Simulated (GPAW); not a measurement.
Runs of GPAW 26.7.0 on SnSe2. Symmetry: P-3m1, No. 164, trigonal system. The conventional cell has a = 3.811 Å, b = 3.811 Å, c = 6.136 Å, α = 90.00°, β = 90.00°, γ = 120.00°. Sn (site symmetry -3m) has 6 Se at 2.68 Å as nearest neighbours. Se (site symmetry 3m) has 3 Sn at 2.68 Å as nearest neighbours. 

```tsv
task	level	potentials or basis	spin	cell	k mesh	cutoff (eV)	smearing	maxiter	band path	band points	spin axis theta (degrees)	spin axis phi (degrees)	other keys	mesh quality	gap on the mesh (eV)	pressure (GPa)	relaxed volume (Å³/atom)	largest force (eV/Å)
band structure	r4SCAN	GPAW PAW data sets (gpaw-data 1.2.1), pw	SOC, no magnetisation	as given	6 × 6 × 3	600	fermi-dirac 0.05 eV	150	GMKGALHA,LM,KH	80	0	0	-	not flagged	(c)	3.3	-	0.48
single point	HSE06	GPAW PAW data sets (gpaw-data 1.2.1), pw	off	as given	3 × 3 × 2	450	fermi-dirac 0.05 eV	60	-	-	-	-	-	coarse	1.88	-	-	(a)
single point	PBE	GPAW PAW data sets (gpaw-data 1.2.1), pw	off	as given	7 × 7 × 4	500	fermi-dirac 0.05 eV	120	-	-	-	-	-	not flagged	0.82	(d)	-	0.76
relaxation of cell and atoms	BLYP+D3	PAW data sets generated in the run's folder for this functional, pw	off	relaxed	6 × 6 × 3	600	fermi-dirac 0.05 eV	150	-	-	-	-	-	not flagged	0.52	-0.1	28.08	0.01
band structure	MS2	GPAW PAW data sets (gpaw-data 1.2.1), pw	SOC, no magnetisation	as given	6 × 6 × 3	600	fermi-dirac 0.05 eV	150	GMKGALHA,LM,KH	100	90	45	-	not flagged	1.04	2.5	-	0.35
dielectric tensor	PBE	GPAW PAW data sets (gpaw-data 1.2.1), pw	off	as given	7 × 7 × 4	450	fermi-dirac 0.001 eV	150	-	-	-	-	-	not flagged	0.82	-	-	-
relaxation of cell and atoms	PBEsol+D3	PAW data sets generated in the run's folder for this functional, pw	off	relaxed	6 × 6 × 3	600	fermi-dirac 0.05 eV	150	-	-	-	-	-	not flagged	0.53	0.2	24.96	0.03
relaxation of cell and atoms	BP86	PAW data sets generated in the run's folder for this functional, pw	off	relaxed to 5 GPa	6 × 6 × 3	600	fermi-dirac 0.05 eV	150	-	-	-	-	-	not flagged	0.41	5.0	-	-
band structure	PBE	GPAW PAW data sets (gpaw-data 1.2.1), pw	SOC, no magnetisation	as given	6 × 6 × 3	600	fermi-dirac 0.05 eV	150	GMKGALHA,LM,KH	100	0	0	-	not flagged	0.72	5.4	-	0.73
single point	PBE	GPAW PAW data sets (gpaw-data 1.2.1), pw	off	as given	6 × 6 × 3	900	fermi-dirac 0.05 eV	60	-	-	-	-	several, not listed	not flagged	(b)	5.4	-	0.73
relaxation of cell and atoms	MS2	GPAW PAW data sets (gpaw-data 1.2.1), pw	off	relaxed	6 × 6 × 3	600	fermi-dirac 0.05 eV	150	-	-	-	-	-	not flagged	1.08	-0.1	28.03	-
single point	PBE	GPAW PAW data sets (gpaw-data 1.2.1), pw	off	as given	7 × 7 × 4	450	fermi-dirac 0.05 eV	120	-	-	-	-	-	not flagged	0.82	4.6	-	0.76
```

Task: Estimate the missing entries.

Result: (a) 0.29; (b) 0.78; (c) 0.96; (d) 5.1.

Caveats: some runs use coarse meshes; spin-orbit coupling is left out, which moves the levels of the heavy elements (some runs); an odd mesh through Γ misses points on the zone boundary, where band edges often lie (some runs); this functional lacks dispersion, which binds the layers, so the pressure and a relaxed spacing across them are unreliable (some runs); the PAW data sets were made with another functional, which shifts forces and pressure a little (some runs); the real-space grid changes only in steps as the cell moves (some runs); spin-orbit coupling was added after a scalar SCF, so levels and gaps hold it while energy, forces, pressure and moments don't (some runs); this program's spin-orbit splittings come out too wide for heavy elements (some runs).

A k mesh can miss the band edges, and rows without SOC leave out spin-orbit coupling on Se, Sn.

Run times: 12 timed runs behind this (inputs of 3 atoms) took 14 s to 15 min of wall time each (median 3.2 min), on one thread of various Arm Neoverse and Intel Xeon processors. For example: PBE single point (3 runs), 14 to 28 s each; PBE band structure, 94 s; PBEsol+D3 cell relaxation, 2.6 min; MS2 band structure, 5.1 min; BP86 cell relaxation, 11 min; HSE06 single point, 11 min. The times give a sense of scale, and aren't a controlled comparison. The hosts were shared, so the times are rough.
